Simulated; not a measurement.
# MgBr2 (P-3m1): equation of state

An exercise on one series of results from a longer session: the logs are not shown, and one member is left open.

The COD entry's cell or inner coordinates are ideal or old and differ from later refinements, so a difference from it is no clean test against experiment.

Computed with an electronic-structure code (DFT PBEsol, scalar-relativistic, plane waves, PAW, unless a step's input says otherwise).

2 further runs of the same task are left out: 1 that didn't finish, 1 set aside as unsound or not needed.

## The system as given

The structure is trigonal, space group P-3m1 (No. 164). Conventional cell: a = 3.819 Å, b = 3.819 Å, c = 6.601 Å, α = 90.00°, β = 90.00°, γ = 120.00°. Mg (site symmetry -3m) is surrounded by 6 Br at 2.67 Å. Br (site symmetry 3m) has 3 Mg at 2.67 Å as nearest neighbours.

Structure file:

```cif
data_structure
_symmetry_space_group_name_H-M 'P-3m1'
_symmetry_Int_Tables_number 164
_cell_length_a 3.8185
_cell_length_b 3.8185
_cell_length_c 6.6008
_cell_angle_alpha 90.000
_cell_angle_beta 90.000
_cell_angle_gamma 120.000
_cell_volume 83.35
loop_
_atom_site_label
_atom_site_type_symbol
_atom_site_symmetry_multiplicity
_atom_site_Wyckoff_symbol
_atom_site_fract_x
_atom_site_fract_y
_atom_site_fract_z
_atom_site_occupancy
Mg1 Mg 1 a 0.00000 0.00000 0.00000 1
Br1 Br 2 d 0.33333 0.66667 0.22776 1
```

This cell comes from an earlier session at PBEsol: 27.784 Å³/atom at 0.00 GPa, on a 10×10×6 mesh.

Volume factors to run: 0.980, 1.020, 0.960, 1.040.

Set-up of the first run:

Input file input.yaml:

```yaml
crystal:
  lattice:
    - [3.7928972961, 0.0, 0.0]
    - [-1.8964486481, 3.2847454124, 0.0]
    - [0.0, 0.0, 6.5565322157]
  atoms:
    - { symbol: Mg, position: [0.0, 0.0, 0.0] }
    - { symbol: Br, position: [0.3333333333, 0.6666666667, 0.2277581274] }
    - { symbol: Br, position: [0.6666666667, 0.3333333333, 0.7722418726] }
basis:
  ecutwfc: 420
  ecutrho_ratio: 4
kpoints:
  mp_grid: { grid: [10, 10, 6] }
hamiltonian:
  xc: pbesol
scf:
  occupations: { method: gaussian, width: 0.05 }
output:
  forces: true
  stress: true
  eigenvalues: true
relax:
  f_tol: 0.01
  max_steps: 40
  cell: { stress_tol: 0.1, fix: [volume] }
```

The run is started by

```sh
> dft run input.yaml --threads 4 --pin off --max-ram 4096MiB --backend cpu --events-out ev --progress --plain --runs-dir out
```

Steps of the session up to this table: Volume × 0.980; At 1.020 of the relaxed volume; Scaling the volume by 0.960; At 1.040 of the relaxed volume.

One of the session's tables, all rows but one given; the rest of the session is left out.

It belongs to the step «Energy and pressure against volume». 

```
volume (Å³/atom)  energy (meV/atom)  pressure (GPa)  gap (eV)
          26.673               0.94            0.34      4.36
          27.229               0.21            0.17      4.42
          27.784               0.00            0.00      4.42
          28.340                  ?               ?         ?
          28.896               0.45           -0.19      4.43
```

Q: Estimate the row for volume (Å³/atom) = 28.340 from the others.

Worked estimate for «energy (meV/atom)». A straight line through the neighbours (27.784, 0.00) and (28.896, 0.45) gives 0.00 + (0.45 − 0.00) × (28.340 − 27.784) / (28.896 − 27.784) = 0.23; a parabola fitted to 3 rows on both sides gives 0.08.

As computed: energy (meV/atom): 0.15; pressure (GPa): -0.14; gap (eV): 4.42. In «energy (meV/atom)» the line misses by +0.08 and the parabola by -0.07.

Wall time of the runs with 3 atoms in the input, where recorded: PBEsol single point, 14 s; PBEsol fixed-volume relaxation (4 runs), 19 to 23 s each. They ran on 4 threads of AMD EPYC (Zen 3). The times give a sense of scale, and aren't a controlled comparison. The hosts were shared with other jobs. The program was a development build.
